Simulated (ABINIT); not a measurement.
CaF2 (Fluorite):

```
Ca F
1.0
     0.00000    2.73100    2.73100
     2.73100    0.00000    2.73100
     2.73100    2.73100    0.00000
Ca F
1 2
Cartesian
  0.0000 0.0000 0.0000
  4.0965 4.0965 4.0965
  1.3655 1.3655 1.3655
```

Base run:

```yaml
Program: ABINIT 10.8.3 (patched build)
Functional: PBE
Potentials_or_basis: JTH PAW PBE v2.0
Cutoff: 626 eV
k_mesh: 8 × 8 × 8
Occupations: fermi-dirac, width 0.05 eV
Spin: no spin polarisation
```

Its results: band gap on the k mesh 7.29 eV, indirect (least direct gap 7.54 eV); pressure 2.0 GPa.

Question: The run is repeated on the same cell with these changes: functional from PBE to LDA; potentials or basis from JTH PAW PBE v2.0 to JTH PAW LDA v2.0. What comes out?

Answer: Band gap on the k mesh 6.91 eV, indirect (least direct gap 7.17 eV); pressure -6.7 GPa.

Wall times with 3 atoms in the input: PBE single point, 19 s; LDA band structure, 44 s. They ran on one thread of Arm Neoverse V2. Each time covers all that its run computed. The hosts were shared with other jobs, which can slow a run.
